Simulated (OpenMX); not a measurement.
# ZrSe2 (P-3m1) in OpenMX: notebook

One crystal, ZrSe2, is run at these levels: PBE; tasks: band structure.

Everything below comes from runs of OpenMX 3.8.5. Logs are shortened: lines on timing, memory, paths and dates and some standing lists are left out, and cuts for length are marked.

**Measured values to compare with.**

From “Stress-Tuned Optical Transitions in Layered 1T-MX2 (M= Hf, Zr, Sn; X= S, Se) Crystals”, 2022, arxiv:2210.12074, for a bulk crystal of ZrSe2: band gap 1.2 eV (indirect).

The runs below are set against these values where they give the same quantity.

## Step 1: The structure

Symmetry: P-3m1, No. 164, trigonal system. Conventional cell: a = 3.798 Å, b = 3.798 Å, c = 6.192 Å, α = 90.00°, β = 90.00°, γ = 120.00°. Zr (site symmetry -3m) is surrounded by 6 Se at 2.68 Å. Se (site symmetry 3m) has 3 Zr at 2.68 Å as nearest neighbours.

## Step 2: Band structure, PBE

File ZrSe2.dat:

```
System.CurrrentDirectory             ./
System.Name                          ZrSe2
DATA.PATH                            ./DFT_DATA13
level.of.stdout                      1
level.of.fileout                     1
Species.Number                       2
<Definition.of.Atomic.Species
  Zr  Zr7.0-s3p2d2f1         Zr_PBE13
  Se  Se7.0-s3p2d2f1         Se_PBE13
Definition.of.Atomic.Species>

Atoms.Number                         3
Atoms.SpeciesAndCoordinates.Unit     FRAC
<Atoms.SpeciesAndCoordinates
    1  Zr    0.0000000000    0.0000000000    0.0000000000   6.000  6.000
    2  Se    0.6666666667    0.3333333333    0.7500000000   3.000  3.000
    3  Se    0.3333333333    0.6666666667    0.2500000000   3.000  3.000
Atoms.SpeciesAndCoordinates>

Atoms.UnitVectors.Unit               Ang
<Atoms.UnitVectors
     3.7980000000    0.0000000000    0.0000000000
    -1.8990000000    3.2891644836    0.0000000000
     0.0000000000    0.0000000000    6.1920000000
Atoms.UnitVectors>

scf.XcType                           GGA-PBE
scf.SpinPolarization                 off
scf.ElectronicTemperature            580.226
scf.energycutoff                     400.0
scf.maxIter                          100
scf.EigenvalueSolver                 band
scf.Kgrid                            9 9 5
scf.Mixing.Type                      rmm-diisk
scf.Init.Mixing.Weight               0.05
scf.Min.Mixing.Weight                0.001
scf.Max.Mixing.Weight                0.3
scf.Mixing.History                   25
scf.Mixing.StartPulay                8
scf.criterion                        1.0e-8
scf.stress.tensor                    on
MD.Type                              nomd
Band.dispersion                      on
Band.Nkpath                          9
<Band.kpath
   11   0.000000  0.000000  0.000000    0.500000  0.000000  0.000000  G M
    7   0.500000  0.000000  0.000000    0.333333  0.333333  0.000000  M K
   13   0.333333  0.333333  0.000000    0.000000  0.000000  0.000000  K G
    6   0.000000  0.000000  0.000000    0.000000  0.000000  0.500000  G A
   11   0.000000  0.000000  0.500000    0.500000  0.000000  0.500000  A L
    7   0.500000  0.000000  0.500000    0.333333  0.333333  0.500000  L H
   13   0.333333  0.333333  0.500000    0.000000  0.000000  0.500000  H A
    6   0.500000  0.000000  0.500000    0.500000  0.000000  0.000000  L M
    6   0.333333  0.333333  0.000000    0.333333  0.333333  0.500000  K H
Band.kpath>
```

Potentials or basis: OpenMX 2013 PBE set, Zr7.0-s3p2d2f1, Se7.0-s3p2d2f1, grid cutoff 400 Ry.

Command:

```
$ openmx ZrSe2.dat -nt 1 > ZrSe2.std
```

ZrSe2.out:

```text
Required cutoff energy (Ryd) for 3D-grids = 400.0000
      Used cutoff energy (Ryd) for 3D-grids = 408.7435, 408.7435, 405.4737
  Num. of grids of a-, b-, and c-axes = 40, 40, 75

  Num.Grid1.    40
  Num.Grid2.    40
  Num.Grid3.    75

  Cell_Volume =    521.997000537409 (Bohr^3)
  GridVol     =      0.004349975004 (Bohr^3)
  Cell vectors (bohr) of the grid cell (gtv)
    gtv_a =  0.179429482616,  0.000000000000,  0.000000000000
    gtv_b = -0.089714741308,  0.155390490134,  0.000000000000
    gtv_c =  0.000000000000,  0.000000000000,  0.156015777617
    |gtv_a| =  0.179429482616
    |gtv_b| =  0.179429482617
    |gtv_c| =  0.156015777617

***********************************************************

***********************************************************
                  SCF history at MD= 1
***********************************************************

   SCF=   1  NormRD=  1.000000000000  Uele= -17.221636545493
   SCF=   2  NormRD=  1.100313230237  Uele= -17.282113447793
   SCF=   3  NormRD=  1.051539364020  Uele= -17.295857016885
   SCF=   4  NormRD=  0.546983891180  Uele= -17.448260385441
   SCF=   5  NormRD=  0.344901096308  Uele= -17.492328507143
   SCF=   6  NormRD=  0.241784393739  Uele= -17.491108153511
   SCF=   7  NormRD=  0.172346783456  Uele= -17.486645242318
   SCF=   8  NormRD=  0.123803502286  Uele= -17.483064152985
   SCF=   9  NormRD=  0.008675410702  Uele= -17.476128194674
   SCF=  10  NormRD=  0.015869027347  Uele= -17.466947994242
   SCF=  11  NormRD=  0.001218989479  Uele= -17.471764766876
   SCF=  12  NormRD=  0.000105937018  Uele= -17.471486559318
   SCF=  13  NormRD=  0.000014114788  Uele= -17.471447169565
   SCF=  14  NormRD=  0.000000775993  Uele= -17.471449411911
   SCF=  15  NormRD=  0.000000261655  Uele= -17.471449271428
   SCF=  16  NormRD=  0.000000061166  Uele= -17.471449251603
   SCF=  17  NormRD=  0.000000005506  Uele= -17.471449254026

***********************************************************
        Total energy (Hartree) at MD = 1
***********************************************************

  Uele.        -17.471449254026

  Ukin.         20.648679698289
  UH0.        -684.103363122737
  UH1.           0.016021894523
  Una.         -36.525313445361
  Unl.          12.415972614842
  Uxc0.         -6.615838372473
  Uxc1.         -6.615838372473
  Ucore.       632.239620332873
  Uhub.          0.000000000000
  Ucs.           0.000000000000
  Uzs.           0.000000000000
  Uzo.           0.000000000000
  Uef.           0.000000000000
  UvdW           0.000000000000
  Utot.        -68.540058772518

  Note:

  Utot = Ukin+UH0+UH1+Una+Unl+Uxc0+Uxc1+Ucore+Uhub+Ucs+Uzs+Uzo+Uef+UvdW

  Uene:   band energy
  Ukin:   kinetic energy
  UH0:    electric part of screened Coulomb energy
  UH1:    difference electron-electron Coulomb energy
  Una:    neutral atom potential energy
  Unl:    non-local potential energy
  Uxc0:   exchange-correlation energy for alpha spin
  Uxc1:   exchange-correlation energy for beta spin
  Ucore:  core-core Coulomb energy
  Uhub:   LDA+U energy
  Ucs:    constraint energy for spin orientation
  Uzs:    Zeeman term for spin magnetic moment
  Uzo:    Zeeman term for orbital magnetic moment
  Uef:    electric energy by electric field
  UvdW:   semi-empirical vdW energy

  (see also PRB 72, 045121(2005) for the energy contributions)

  Chemical potential (Hartree)      -0.194749994383

***********************************************************
           Eigenvalues (Hartree) of SCF KS-eq.
***********************************************************

   Chemical Potential (Hatree) =  -0.19474999438344
   Number of States            =  24.00000000000001
   Eigenvalues
              Up-spin           Down-spin

   kloop=0
   k1=  -0.44444 k2=  -0.44445 k3=  -0.40000

    1   -2.01995279061150  -2.01995279061150
    2   -1.21842505252905  -1.21842505252905
    3   -1.21476627523000  -1.21476627523000
    4   -1.21399901226365  -1.21399901226365
    5   -0.65185058602879  -0.65185058602879
    6   -0.63765060477858  -0.63765060477858
[... 22 lines left out ...]
    6   -0.63950800499334  -0.63950800499334
[... 10 lines left out ...]
   17   -0.01763391823077  -0.01763391823077
   18    0.02975227214911   0.02975227214911
   [... 60 higher levels ...]

   [... 200 further k-points ...]

   kloop=202
   k1=   0.00000 k2=  -0.00000 k3=   0.00000

    1   -2.02047023140085  -2.02047023140085
    2   -1.21628404645687  -1.21628404645687
    3   -1.21206981989362  -1.21206981989362
    4   -1.21203550263321  -1.21203550263321
    5   -0.68675470489035  -0.68675470489035
    6   -0.64047650850241  -0.64047650850241
[... 10 lines left out ...]
   17   -0.04304297249202  -0.04304297249202
   18   -0.01429914151626  -0.01429914151626
   [... 60 higher levels ...]

***********************************************************
                   Mulliken populations
***********************************************************

  Total spin moment (muB)   0.000000000

                    Up spin      Down spin     Sum           Diff
      1   Zr      5.720033341  5.720033341  11.440066682   0.000000000
      2   Se      3.139983329  3.139983329   6.279966659   0.000000000
      3   Se      3.139983329  3.139983329   6.279966659   0.000000000

 Sum of MulP: up   =    12.00000 down          =    12.00000
              total=    24.00000 ideal(neutral)=    24.00000

  Decomposed Mulliken populations

    1   Zr          Up spin      Down spin     Sum           Diff
            multiple
  s           0    0.998532870  0.998532870   1.997065741   0.000000000
   sum over m      0.998532870  0.998532870   1.997065741   0.000000000
  s           1    0.172844691  0.172844691   0.345689382   0.000000000
   sum over m      0.172844691  0.172844691   0.345689382   0.000000000
  s           2    0.001378375  0.001378375   0.002756751   0.000000000
   sum over m      0.001378375  0.001378375   0.002756751   0.000000000
   sum over m+mul  1.172755937  1.172755937   2.345511873   0.000000000
  px          0    0.992307548  0.992307548   1.984615097   0.000000000
  py          0    0.992327705  0.992327705   1.984655409   0.000000000
  pz          0    0.992387416  0.992387416   1.984774831   0.000000000
   sum over m      2.977022669  2.977022669   5.954045337   0.000000000
  px          1    0.090094512  0.090094512   0.180189024   0.000000000
  py          1    0.090134355  0.090134355   0.180268711   0.000000000
  pz          1    0.093063433  0.093063433   0.186126866   0.000000000
[... 93 lines left out ...]
  dxz         1   -0.000664140 -0.000664140  -0.001328281   0.000000000
  dyz         1   -0.000662764 -0.000662764  -0.001325528   0.000000000
   sum over m     -0.008928939 -0.008928939  -0.017857879   0.000000000
   sum over m+mul  0.044572671  0.044572671   0.089145341   0.000000000
  f5z^2-3r^2  0    0.000207954  0.000207954   0.000415909   0.000000000
  f5xz^2-xr^2 0    0.000179746  0.000179746   0.000359492   0.000000000
  f5yz^2-yr^2 0    0.000179285  0.000179285   0.000358570   0.000000000
  fzx^2-zy^2  0    0.000488614  0.000488614   0.000977228   0.000000000
  fxyz        0    0.000488894  0.000488894   0.000977788   0.000000000
  fx^3-3*xy^2 0   -0.000002027 -0.000002027  -0.000004054   0.000000000
  f3yx^2-y^3  0    0.000236074  0.000236074   0.000472148   0.000000000
   sum over m      0.001778540  0.001778540   0.003557079   0.000000000
   sum over m+mul  0.001778540  0.001778540   0.003557079   0.000000000

***********************************************************
       xyz-coordinates (Ang) and forces (Hartree/Bohr)
***********************************************************

<coordinates.forces
  3
    1    Zr     0.00000   0.00000   0.00000  -0.000000000065 -0.000000000000  0.000000000001
    2    Se     1.89900   1.09639   4.64400  -0.000066023507  0.000071197567 -0.008588764170
    3    Se    -0.00000   2.19278   1.54800   0.000066023574 -0.000071197567  0.008588764170
coordinates.forces>

***********************************************************
       Fractional coordinates of the final structure
***********************************************************

     1     Zr     0.00000000000000   0.00000000000000   0.00000000000000
     2     Se     0.66666666670000   0.33333333330000   0.75000000000000
     3     Se     0.33333333330000   0.66666666670000   0.25000000000000
```

Run time: 3.9 min. Hardware: 1 thread of AMD EPYC 7R43 (Zen 3), shared host; peak memory 1 GiB.

What came out:

- Free energy: -1865.0706 eV
- Pressure: 2.2 GPa
- Largest force: 0.442 eV/Å
- Band gap on the k mesh: 0.33 eV, indirect (least direct gap 0.97 eV)
- Band gap along the path: 0.30 eV, indirect (least direct gap 0.97 eV)
- Mulliken charges: Zr +0.56; Se -0.28 e

Forces in eV/Å, atoms in the order of the input:
```
Zr   0.000  0.000  0.000
Se  -0.003  0.004 -0.442
Se   0.003 -0.004  0.442
```

Levels at the corners of the path, in eV from the valence-band top:
```tsv
point	band 10	band 11	band 12	band 13	band 14	band 15
Γ	-0.10	-0.10	0.00	0.97	0.97	1.51
M	-2.57	-2.16	-1.41	0.49	2.43	2.78
K	-2.35	-2.35	-1.81	1.62	2.52	2.53
Γ	-0.10	-0.10	0.00	0.97	0.97	1.51
A	-2.05	-0.26	-0.26	0.94	0.95	1.89
L	-2.56	-1.10	-1.02	0.30	2.42	2.76
H	-2.42	-2.04	-2.04	1.68	2.14	2.14
A|L	-2.05	-0.26	-0.26	0.94	0.95	1.89
M|K	-2.57	-2.16	-1.41	0.49	2.43	2.78
H	-2.42	-2.04	-2.04	1.68	2.14	2.14
```

Caveat: Mulliken charges move with the basis; this functional lacks dispersion, which binds the layers, so the pressure and a relaxed spacing across them are unreliable; the basis of atomic orbitals isn't converged, which shifts pressures, moduli and gaps.

## Step 3: Band structure, PBE

ZrSe2.dat: that of step 2 with these lines changed.

```diff
@@ -4,7 +4,7 @@
 level.of.stdout                      1
-level.of.fileout                     1
+level.of.fileout                     0
 Species.Number                       2
 <Definition.of.Atomic.Species
-  Zr  Zr7.0-s3p2d2f1         Zr_PBE13
-  Se  Se7.0-s3p2d2f1         Se_PBE13
+  Zr  Zr7.0-s3p2d1           Zr_PBE13
+  Se  Se7.0-s3p2d1           Se_PBE13
 Definition.of.Atomic.Species>
@@ -45,11 +45,11 @@
 <Band.kpath
-   11   0.000000  0.000000  0.000000    0.500000  0.000000  0.000000  G M
-    7   0.500000  0.000000  0.000000    0.333333  0.333333  0.000000  M K
-   13   0.333333  0.333333  0.000000    0.000000  0.000000  0.000000  K G
-    6   0.000000  0.000000  0.000000    0.000000  0.000000  0.500000  G A
-   11   0.000000  0.000000  0.500000    0.500000  0.000000  0.500000  A L
-    7   0.500000  0.000000  0.500000    0.333333  0.333333  0.500000  L H
-   13   0.333333  0.333333  0.500000    0.000000  0.000000  0.500000  H A
-    6   0.500000  0.000000  0.500000    0.500000  0.000000  0.000000  L M
-    6   0.333333  0.333333  0.000000    0.333333  0.333333  0.500000  K H
+    9   0.000000  0.000000  0.000000    0.500000  0.000000  0.000000  G M
+    5   0.500000  0.000000  0.000000    0.333333  0.333333  0.000000  M K
+   10   0.333333  0.333333  0.000000    0.000000  0.000000  0.000000  K G
+    5   0.000000  0.000000  0.000000    0.000000  0.000000  0.500000  G A
+    9   0.000000  0.000000  0.500000    0.500000  0.000000  0.500000  A L
+    5   0.500000  0.000000  0.500000    0.333333  0.333333  0.500000  L H
+   10   0.333333  0.333333  0.500000    0.000000  0.000000  0.500000  H A
+    5   0.500000  0.000000  0.500000    0.500000  0.000000  0.000000  L M
+    5   0.333333  0.333333  0.000000    0.333333  0.333333  0.500000  K H
 Band.kpath>
```

Potentials or basis: OpenMX 2013 PBE set, Zr7.0-s3p2d1, Se7.0-s3p2d1, grid cutoff 400 Ry.

Command:

```
$ openmx ZrSe2.dat -nt 1 > ZrSe2.std
```

ZrSe2.out:

```text
Required cutoff energy (Ryd) for 3D-grids = 400.0000
      Used cutoff energy (Ryd) for 3D-grids = 408.7435, 408.7435, 405.4737
  Num. of grids of a-, b-, and c-axes = 40, 40, 75

  Num.Grid1.    40
  Num.Grid2.    40
  Num.Grid3.    75

  Cell_Volume =    521.997000537409 (Bohr^3)
  GridVol     =      0.004349975004 (Bohr^3)
  Cell vectors (bohr) of the grid cell (gtv)
    gtv_a =  0.179429482616,  0.000000000000,  0.000000000000
    gtv_b = -0.089714741308,  0.155390490134,  0.000000000000
    gtv_c =  0.000000000000,  0.000000000000,  0.156015777617
    |gtv_a| =  0.179429482616
    |gtv_b| =  0.179429482617
    |gtv_c| =  0.156015777617

***********************************************************

***********************************************************
                  SCF history at MD= 1
[... 227 lines left out ...]
  py          1    0.003447990  0.003447990   0.006895980   0.000000000
  pz          1    0.003520450  0.003520450   0.007040901   0.000000000
   sum over m      0.010423349  0.010423349   0.020846698   0.000000000
   sum over m+mul  2.162327025  2.162327025   4.324654050   0.000000000
  d3z^2-r^2   0    0.013671910  0.013671910   0.027343819   0.000000000
  dx^2-y^2    0    0.008980158  0.008980158   0.017960315   0.000000000
  dxy         0    0.008990226  0.008990226   0.017980451   0.000000000
  dxz         0    0.012291157  0.012291157   0.024582314   0.000000000
  dyz         0    0.012279873  0.012279873   0.024559745   0.000000000
   sum over m      0.056213322  0.056213322   0.112426645   0.000000000
   sum over m+mul  0.056213322  0.056213322   0.112426645   0.000000000

***********************************************************
       xyz-coordinates (Ang) and forces (Hartree/Bohr)
***********************************************************

<coordinates.forces
  3
    1    Zr     0.00000   0.00000   0.00000   0.000000000068  0.000000000000 -0.000000000000
    2    Se     1.89900   1.09639   4.64400  -0.000063554863  0.000069773606 -0.013449456044
    3    Se    -0.00000   2.19278   1.54800   0.000063554795 -0.000069773606  0.013449456044
coordinates.forces>

***********************************************************
       Fractional coordinates of the final structure
***********************************************************

     1     Zr     0.00000000000000   0.00000000000000   0.00000000000000
     2     Se     0.66666666670000   0.33333333330000   0.75000000000000
     3     Se     0.33333333330000   0.66666666670000   0.25000000000000
```

ZrSe2.std:

```text
*******************************************************
 Welcome to OpenMX   Ver. 3.8.5
 Copyright (C), 2002-2014, T. Ozaki
 OpenMX comes with ABSOLUTELY NO WARRANTY.
 This is free software, and you are welcome to
 redistribute it under the constitution of the GNU-GPL.
*******************************************************
[... 234 lines left out ...]
  Uzs   =       0.000000000000
  Uzo   =       0.000000000000
  Uef   =       0.000000000000
  UvdW  =       0.000000000000
  Utot  =     -68.527677448872

*******************************************************
             MD or geometry opt. at MD = 1
*******************************************************

outputting data on grids to files...

The calculation was normally finished.
```

It took 64 s on 1 thread of Arm Neoverse V1, shared host; peak memory 0.74 GiB.

What came out:

| Quantity | Value |
| --- | --- |
| Free energy | -1864.7339 eV |
| Pressure | 3.4 GPa |
| Largest force | 0.692 eV/Å |
| Band gap on the k mesh | 0.29 eV, indirect (least direct gap 0.91 eV) |
| Band gap along the path | 0.26 eV, indirect (least direct gap 0.91 eV) |
| Mulliken charges | Zr +0.74; Se -0.37 e |

Forces on the atoms (eV/Å):
```
Zr   0.000  0.000  0.000
Se  -0.003  0.004 -0.692
Se   0.003 -0.004  0.692
```

Levels at the corners of the path, in eV from the valence-band top:
```tsv
point	band 8	band 9	band 10	band 11	band 12	band 13	band 14	band 15	band 16	band 17
Γ	-2.86	-2.85	-0.06	-0.05	0.00	0.91	0.91	1.46	4.25	4.25
M	-3.03	-2.77	-2.63	-2.18	-1.43	0.45	2.34	2.70	5.00	5.10
K	-3.66	-3.66	-2.39	-2.39	-1.85	1.55	2.46	2.47	4.24	4.24
Γ	-2.86	-2.85	-0.06	-0.05	0.00	0.91	0.91	1.46	4.25	4.25
A	-2.82	-2.81	-2.04	-0.22	-0.22	0.87	0.87	1.84	4.66	4.67
L	-3.69	-2.80	-2.59	-1.12	-1.03	0.26	2.34	2.68	4.46	5.55
H	-3.83	-3.45	-2.46	-2.07	-2.07	1.63	2.09	2.10	5.01	5.01
A|L	-2.82	-2.81	-2.04	-0.22	-0.22	0.87	0.87	1.84	4.66	4.67
M|K	-3.03	-2.77	-2.63	-2.18	-1.43	0.45	2.34	2.70	5.00	5.10
H	-3.83	-3.45	-2.46	-2.07	-2.07	1.63	2.09	2.10	5.01	5.01
```

Caveat: Mulliken charges move with the basis; this functional lacks dispersion, which binds the layers, so the pressure and a relaxed spacing across them are unreliable; the basis of atomic orbitals isn't converged, which shifts pressures, moduli and gaps.

## Step 4: Against experiment

Step 2. Against the measured gap of ZrSe2, 1.2 eV (indirect; quoted in “Stress-Tuned Optical Transitions in Layered 1T-MX2 (M= Hf, Zr, Sn; X= S, Se) Crystals”, 2022, arxiv:2210.12074), the calculated 0.30 eV is off by -0.90 eV. Spin-orbit coupling on Se, Zr is left out. The value is that of PBE in an atomic basis (OpenMX 2013 PBE set, Zr7.0-s3p2d2f1, Se7.0-s3p2d2f1, grid cutoff 400 Ry), whose error adds to the functional's,, without temperature or zero-point motion. Semilocal functionals fall short of measured gaps as a rule.

Step 3. Measured gap of ZrSe2: 1.2 eV (indirect; quoted in “Stress-Tuned Optical Transitions in Layered 1T-MX2 (M= Hf, Zr, Sn; X= S, Se) Crystals”, 2022, arxiv:2210.12074). This calculation gives 0.26 eV (-0.94 eV). Spin-orbit coupling on Se, Zr is left out. The value is that of PBE in an atomic basis (OpenMX 2013 PBE set, Zr7.0-s3p2d1, Se7.0-s3p2d1, grid cutoff 400 Ry), whose error adds to the functional's,, without temperature or zero-point motion. Semilocal functionals fall short of measured gaps as a rule.
